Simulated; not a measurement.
Set up this calculation, as the native input.

```yaml
Task: band structure
Functional: PBEsol
Potentials_or_basis: built-in PAW
Cutoff: "420 eV (not typed: the program's choice for these potentials)"
k_mesh: 10 × 10 × 8
Occupations: fermi-dirac, width 0.05 eV
Spin: collinear spin, ferromagnetic start
Starting_moments: "[0.0, 1.0] μB"
Path: "[[\"G\", \"X\", \"M\", \"G\", \"Z\", \"R\", \"A\", \"Z\"], [\"X\", \"R\"], [\"M\", \"A\"]]"
Points_for_each_segment_of_the_path: 14
```

NiPt:

```
CELL_PARAMETERS angstrom
2.70994 0.00000 0.00000
0.00000 2.70994 0.00000
0.00000 0.00000 3.57832
ATOMIC_POSITIONS crystal
Pt 0.00000 0.00000 0.00000
Ni 0.50000 0.50000 0.50000
```

The cell comes from a database or a generator and needn't be the stable form of this composition.

The input as run:

input.yaml

```yaml
crystal:
  lattice:
    - [2.7099397941, 0.0, 0.0]
    - [0.0, 2.7099397941, 0.0]
    - [0.0, 0.0, 3.57832]
  atoms:
    - { symbol: Pt, position: [0.0, 0.0, 0.0] }
    - { symbol: Ni, position: [0.5, 0.5, 0.5], spin: 1.0 }
hamiltonian:
  xc: pbesol
  pseudopotentials: { kind: paw }
magnetization:
  spin_polarized: true
kpoints:
  mp_grid: { grid: [10, 10, 8] }
  band_path:
    path:
      - [[0.0, 0.0, 0.0], [0.0, 0.5, 0.0], [0.5, 0.5, 0.0], [0.0, 0.0, 0.0], [0.0, 0.0, 0.5], [0.0, 0.5, 0.5], [0.5, 0.5, 0.5], [0.0, 0.0, 0.5]]
      - [[0.0, 0.5, 0.0], [0.0, 0.5, 0.5]]
      - [[0.5, 0.5, 0.0], [0.5, 0.5, 0.5]]
    npoints: 14
scf:
  occupations: { method: fermi_dirac, width: 0.05 }
  n_extra_bands: 6
output:
  forces: true
  stress: true
  eigenvalues: true
  fatbands: true
```

Potentials or basis: built-in PAW.

Run with:

```sh
$ dft run input.yaml --threads 2 --pin off --max-ram 5632MiB --backend cpu --events-out ev --progress --plain --runs-dir out
```

It gave:

| Item | Value |
| --- | --- |
| Pressure | -5.4 GPa |
| Band gap on the k mesh | none (metal or under the smearing width) |
| Net moment | 1.10 μB per cell |
| Absolute moment | 1.18 μB per cell |
| Site moments | Pt +0.36; Ni +0.76 μB |

Caveat: spin-orbit coupling is left out, which moves the levels of the heavy elements; the PAW data sets come from PBE, with cores solved anew for the run's functional, which leaves a small shift of forces and pressure.

It took 10 s on 2 threads of Arm Neoverse V1, with other jobs on the host, peak memory 0.4 GiB.
